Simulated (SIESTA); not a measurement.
## Ti in SIESTA: the effect of target pressure

Crystal: Ti.

```xyz
1
Lattice="0.0000 2.0300 2.0300 2.0300 0.0000 2.0300 2.0300 2.0300 0.0000" Properties=species:S:1:pos:R:3 pbc="T T T"
Ti    0.0000    0.0000    0.0000
```

This isn't the form of Ti at room conditions, which is hcp.

Alike in all runs:

| Item | Value |
| --- | --- |
| Program | SIESTA 5.4.2 |
| Task | relaxation of cell and atoms |
| Functional | PBEsol |
| Potentials or basis | PseudoDojo 0.4 standard (PBEsol files) |
| Basis | DZP (energy shift 0.003 Ry; two zetas on semicore shells) |
| Grid cutoff | 800 Ry |
| Energy shift | 0.003 Ry |
| k mesh | 8 × 8 × 8 |
| Occupations | fermi-dirac, width 0.05 eV |
| Spin | no spin polarisation |

Each run relaxes the cell or the atoms first.

```tsv
target pressure	target pressure	relaxed volume (Å³/atom)
0 GPa	-	16.77
5 GPa	5 GPa	16.07
10 GPa	10 GPa	15.51
20 GPa	20 GPa	?
```

What does the run with target pressure 20 GPa give?

Relaxed volume 14.56 Å³/atom.

Worked out: A straight line through the other rows of the relaxed volume, of slope -0.126 Å³/atom per GPa, extrapolates to 14.23 Å³/atom, against the run's 14.56.

Caveats: the basis of atomic orbitals isn't converged, which shifts pressures, moduli and gaps.

Timing: 4 timed runs behind this (PBEsol cell relaxation) took 50 to 91 s of wall time each, on one thread of Intel Xeon 6975P-C (Granite Rapids). Launch command of the longest: `siesta Ti.fdf > Ti.out 2>&1`. The hosts were shared with other jobs.
